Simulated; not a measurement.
Crystal: AgAu.

```xyz
2
Lattice="2.9352 0.0000 0.0000 -1.4676 2.5419 0.0000 0.0000 0.0000 4.6969" Properties=species:S:1:pos:R:3 pbc="T T T"
Au    1.4676    0.8473    0.0000
Ag    0.0000    0.0000    2.3485
```

The cell comes from a database or a generator and needn't be the stable form of this composition.

Below is the output of the program for this cell. Logs are shortened: lines on timing, memory, paths and dates and some standing lists are left out, and cuts for length are marked.

```text
Warning: RAYON_NUM_THREADS=2 ignored (pool sized by the plan → 2); use --threads N
Engine: dft, aarch64-unknown-linux-gnu
Pseudopotentials: kind: paw
Pseudopotential: Au, paw, valence charge 19, recommended cutoff 420 eV (normal), Au.paw
Pseudopotential: Ag, paw, valence charge 19, recommended cutoff 420 eV (normal), Ag.paw
Functional definition: PBEsol
  exchange = pbesol_x
  correlation = pbesol_c
Crystal: 2 atoms, lattice volume = 35.044 Å³
Basis set: ecut = 420 eV, 687 PW (Γ), exchange–correlation on 40×40×64 points (8 copies of the dense FFT grid, shifted against one another)
Bands: 23, of which v1, the nominal top of the filled ones, is band 19 counted from 1 (18 counted from 0)
Symmetry: 12 space group operations
Space group: P-6m2 (ITA 187), of the structure as read, at distance tolerance 3.3e-5 Å
k-points: 56 of 600 (time reversal used)
Non-local potential: Au, projectors of the file, l = 0: 3, l = 1: 2, l = 2: 2, l = 3: 1
Non-local potential: Ag, projectors of the file, l = 0: 3, l = 1: 2, l = 2: 2, l = 3: 1
PAW form: soft (Blöchl's): semilocal exchange-correlation on the pseudo side does not see the compensation charge
PAW frozen core: Au, regenerated for the run's functional, and the local potential with it (the file was generated under x = pbe(κ = 0.804, μ = 0.2195149727645171), c = pbe(β = 0.06672455060314922))
PAW frozen core: Ag, regenerated for the run's functional, and the local potential with it (the file was generated under x = pbe(κ = 0.804, μ = 0.2195149727645171), c = pbe(β = 0.06672455060314922))
PAW one-centre angular grid: Au, 590 points (default); XC on 64 Gauss nodes
PAW one-centre angular grid: Ag, 590 points (default); XC on 64 Gauss nodes
Initial density: superposition of atomic densities (neutral atoms: chi_scale 0, normalization atom), corrected by the library's trained network
Initial wavefunctions: pseudopotential atomic-orbital guess
Functional: x = pbesol(κ = 0.804, μ = 0.12345679012345678), c = pbesol(β = 0.046)
SCF iter   1: F=—  HF=-20529.380483 eV  |F-HF|=—  |Δ(HF+E_count)|=         —  Δρ=8.45e-3  dr2=2.30e-2  ethr=1.77e-3  ⟨swp⟩=4.9  Hψ=4883  notcnv=0
preconditioner: auto → Kerker (q_TF=auto, 2.765 Å⁻¹)  [metal: Δε(μ)=0.075 eV  Ē_g=10.828 eV  σ=0.050 eV  W_gap=0.36  n_scr=10 (ndim 8)  ℏωp=29.4 eV  f_vac=0.000  D(μ)=0.97/eV (n_scr^D=2)]
SCF iter   2: F=—  HF=-20529.375281 eV  |F-HF|=—  |Δ(HF+E_count)|=   5.20e-3  Δρ=2.64e-3  dr2=2.15e-3  ethr=6.05e-5  ⟨swp⟩=2.4  Hψ=2502  notcnv=0  defer=5
[... 77 lines left out ...]
Fermi energy:    19.856467 eV
--- Per-component energies (eV) ---
  E_band       = -410.335387
  E_kinetic    = 1133.456472
  E_local      = -3767.607974  (includes V_loc(G=0)·N_el)
  E_nonlocal   = 159.833463
  E_hartree    = 1674.370310
  E_xc         = -411.192989
  E_vxc        = -510.223654  (∫ρ·V_xc dr)
  E_paw        = -13400.124244  (= ΣΔE_a)
  E_vpaw       = -774.535961  (= ΣTr[D̂ρ^β])
  E_aug_tail   = 0.001664  (compensation charges beyond the density's cutoff)
  E_ewald      = -5918.745541
  E_core_change = 0.632218  (= ΣΔE_core)
  E_smearing   = -0.006839  (= −TS)
  E_closure    = -0.000000  (closes the sum)
  Σ components = -20529.383461   (vs F -20529.383461, Δ=0.00e0)
--- Forces (eV/Å), atoms counted from 1 ---
  atom   1  Au     0.00000000     0.00000000     0.00000000
  atom   2  Ag    -0.00000000    -0.00000000    -0.00000000
  max |Σ_I F_I| component: 1.13e-17 eV/Å
--- Stress (GPa, compression-positive) ---
        5.000225       0.000000       0.000000
        0.000000       5.000225      -0.000000
        0.000000       0.000000       5.000600
  P = ⅓ Tr σ = 5.0004 GPa (50.004 kbar)
--- Band table (eV; the first three rows and the last of 56) ---
  k-point 0: bands = ["-85.7086", "-72.0225", "-37.1280", "-37.0123", "-37.0123", "-35.5193", "-35.4547", "-35.4547", "10.4606", "12.8616", "14.9982", "15.0998", "15.0998", "15.4563", "15.4563", "15.8552", "15.8552", "17.3575", "17.3575", "19.0065", "23.5318", "34.7259", "36.6989"]
  k-point 1: bands = ["-85.7086", "-72.0225", "-37.1261", "-37.0123", "-37.0123", "-35.5215", "-35.4548", "-35.4548", "10.6677", "12.9147", "14.9392", "15.0400", "15.0400", "15.3655", "15.3655", "16.0434", "16.0434", "17.3348", "17.3348", "17.8211", "25.1238", "34.4284", "36.3165"]
  k-point 2: bands = ["-85.7086", "-72.0225", "-37.1225", "-37.0122", "-37.0122", "-35.5259", "-35.4549", "-35.4549", "11.1864", "13.0306", "14.8406", "14.9859", "14.9859", "15.1942", "15.1942", "16.0831", "16.3901", "16.3901", "17.2425", "17.2425", "28.1135", "33.7586", "35.2413"]
  k-point 55: bands = ["-85.6976", "-72.0066", "-37.1694", "-37.1320", "-37.0967", "-35.5713", "-35.5439", "-35.5050", "13.7554", "13.8145", "14.4446", "14.5001", "15.1085", "15.1201", "15.9249", "15.9698", "17.1740", "17.5405", "23.0224", "23.1251", "24.9769", "26.5724", "27.0287"]
--- Relaxed structure (5 steps of the walk, 5 accepted, 1 SCFs on fresh bases) ---
  F+E_penalty+E_count = -20529.38346130 eV   max|allowed force component| = 3.441e-17 eV/Å   (the final SCF, on the basis selected at the relaxed cell)
  cell:  # Å, volume = 32.6427 Å³
    - [2.8467318215695503, 2.7997719352255208e-11, -2.1294902398757068e-29]
    - [-1.4233659108090218, 2.4653420752267814, -1.875185900136019e-18]
    - [1.1114732881177857e-33, -3.4649160903918354e-18, 4.651164787773177]
  atoms:
    - { symbol: Au, position: [0.6666666666666666, 0.3333333333333333, 0.0] }
    - { symbol: Ag, position: [-2.7755575615628914e-17, 0.0, 0.5] }
```

Task: Write the input and the command behind it.

Result: Relaxation of cell and atoms with PBEsol, no spin polarisation. The files as run (others can give the same):

input.yaml
```yaml
crystal:
  lattice:
    - [2.9351665953, 0.0, 0.0]
    - [-1.4675832977, 2.5419288359, 0.0]
    - [0.0, 0.0, 4.69690505]
  atoms:
    - { symbol: Au, position: [0.6666666667, 0.3333333333, 0.0] }
    - { symbol: Ag, position: [0.0, 0.0, 0.5] }
hamiltonian:
  xc: pbesol
  pseudopotentials: { kind: paw }
kpoints:
  mp_grid: { grid: [10, 10, 6] }
scf:
  occupations: { method: fermi_dirac, width: 0.05 }
output:
  forces: true
  stress: true
  eigenvalues: true
relax:
  f_tol: 0.01
  max_steps: 40
  cell: { stress_tol: 0.05, p_target: 5.0 }
```

Potentials or basis: built-in PAW.
Run with:
```bash
$ dft run input.yaml --threads 2 --pin off --max-ram 5632MiB --backend cpu --events-out ev --progress --plain --runs-dir out
```

Caveat: the plane-wave basis is chosen anew once the cell has moved, so the energies of steps on either side of that aren't comparable; the PAW data sets come from PBE, with cores solved anew for the run's functional, which leaves a small shift of forces and pressure.

The PBEsol cell relaxation behind this (2 atoms in its input) took 17 s of wall time on 2 threads of Arm Neoverse V1, with a peak memory of 0.35 GiB. The host was shared, so the time is rough. The program was a development build.
